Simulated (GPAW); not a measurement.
Set up this calculation in GPAW 26.7.0, as an ASE script.

```yaml
Task: relaxation of cell and atoms
Functional: RPBE
Dispersion: D3(BJ)
Potentials_or_basis: the program's PAW data sets (release 1.2.1) made for this functional
Cutoff: 800 eV
Basis: pw
k_mesh: 13 × 13 × 13
Occupations: fermi-dirac, width 0.05 eV
Spin: no spin polarisation
Maxiter: 150
Optimizer: LBFGS
Fmax: 0.02 eV/Å
Max_steps: 60
Convergence: density=1e-05 forces=0.0001
```

Crystal: BN.

```
CELL_PARAMETERS angstrom
0.00000 1.81300 1.81300
1.81300 0.00000 1.81300
1.81300 1.81300 0.00000
ATOMIC_POSITIONS crystal
N 0.25000 0.25000 0.25000
B 0.00000 0.00000 0.00000
```

The cell is a database's computed one.

The input as run:

run.py

```python
from ase import Atoms
from ase.calculators.mixing import SumCalculator
from ase.filters import FrechetCellFilter
from ase.io import write
from ase.optimize import LBFGS
from dftd3.ase import DFTD3
from gpaw import GPAW, PW

atoms = Atoms(['N', 'B'],
              cell=[[0.0, 1.813001, 1.813001],
                    [1.813001, 0.0, 1.813001],
                    [1.813001, 1.813001, 0.0]],
              scaled_positions=[[0.25, 0.25, 0.25],
                                [0.0, 0.0, 0.0]],
              pbc=True)

calc = GPAW(mode=PW(800),
            xc='RPBE',
            kpts={'size': (13, 13, 13), 'gamma': True},
            occupations={'name': 'fermi-dirac', 'width': 0.05},
            nbands=11,
            convergence={'density': 1e-05, 'forces': 0.0001},
            maxiter=150,
            txt='gpaw.txt')
atoms.calc = SumCalculator([calc, DFTD3(method='rpbe', damping='d3bj')])
opt = LBFGS(FrechetCellFilter(atoms), trajectory='relax.traj', logfile='-')
done = opt.run(fmax=0.02, steps=60)
calc.write('gs.gpw')
write('result.traj', atoms)
print('Converged:', done)
print('Cell:', atoms.cell.cellpar().round(4))
print('Volume:', round(atoms.get_volume(), 4))
print(atoms.get_scaled_positions().round(5))
```

Potentials or basis: the program's PAW data sets (release 1.2.1) made for this functional, pw.

Launch:

```sh
$ OMP_NUM_THREADS=1 python run.py
```

Results of the run:

```yaml
Relaxed_volume: 5.71 Å³/atom
Relaxed_cell: a = 2.528 Å, b = 2.528 Å, c = 2.528 Å, α = 60.00°, β = 60.00°, γ = 60.00°
Space_group_after_relaxing_to_0.05_Å: F-43m (No. 216)
Energy_gained_by_relaxing: 10.2 meV/atom
Ionic_steps: 3
Pressure_after_relaxing: 0.4 GPa
Band_gap_on_the_k_mesh: 4.61 eV, indirect (least direct gap 9.05 eV)
Dispersion_energy_per_atom: -0.678 eV
```

Caveat: the real-space grid changes only in steps as the cell moves; an odd mesh through Γ misses points on the zone boundary, where band edges often lie.

Run time: 32 s on 1 thread of Arm Neoverse V2, on a shared host, peak memory 0.17 GiB.
